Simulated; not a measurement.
Computed with DFT PBE, scalar-relativistic, plane waves, PAW. Settings: cutoff 420 eV, Γ-centred meshes spaced at most about 0.3 Å⁻¹, and about 0.25 Å⁻¹ or finer for metals (2π included), Gaussian smearing. No spin polarisation.

Each guess is relaxed in cell and atoms at zero pressure, on a coarse mesh first where it starts far from rest and then on a converged one. The steps can't lower the symmetry of the start, but it can rise. Energies are static (0 K, no zero-point motion).

This guess for SrO isn't its lowest structure:

```
Sr O
1.0
     4.47613   -4.47613    0.00000
     4.47613    4.47613    0.00000
     0.00000    0.00000    4.11464
Sr O
2 2
Direct
  0.00000 0.00000 0.00000
  0.50000 0.50000 0.50000
  0.69500 0.30500 0.00000
  0.30500 0.69500 0.00000
```

Question: What does it relax into?

Answer: Cmmm at 41.2 Å³/atom → Cmmm at 32.6 Å³/atom. Conventional cell: a = 7.598 Å, b = 9.097 Å, c = 3.773 Å. Sr on its first site is surrounded by 2 O at 2.24 Å; Sr on its second site is surrounded by 4 O at 2.45 Å; O is surrounded by 1 Sr at 2.24 Å and 2 Sr at 2.45 Å.

```xyz
4
Lattice="3.7992 -4.5483 0.0000 3.7992 4.5483 0.0000 0.0000 0.0000 3.7732" Properties=species:S:1:pos:R:3 pbc="T T T"
Sr    0.0000    0.0000    0.0000
Sr    3.7992    0.0000    1.8866
O     5.3587    0.0000    0.0000
O     2.2396    0.0000    0.0000
```

Question: Compare it with the lowest SrO structure at this level.

Answer: It lies 0.90 eV/atom above the lowest of the 13 forms computed, a structure that the Crystallography Open Database (COD) lists, of the rock salt type. Space group Fm-3m (No. 225), cubic, a = 5.195 Å. Sr is surrounded by 6 O at 2.60 Å; O has 6 Sr at 2.60 Å. That form has 17.5 Å³/atom and a gap of 3.33 eV on its mesh; the guess's end has none. Counting O atoms around Sr (those within 1.25 times the shortest such distance or 1.15 times the sum of covalent radii; a slash parts the counts of unlike sites), the guess's end has Sr 2/4 and the lowest form has Sr 6.

Kohn–Sham gaps at this level usually fall short of measured ones. The zero gap of Cmmm may come from the functional, which often closes small gaps. Some candidate types were left out of the draw beforehand, so a known form may be missing.
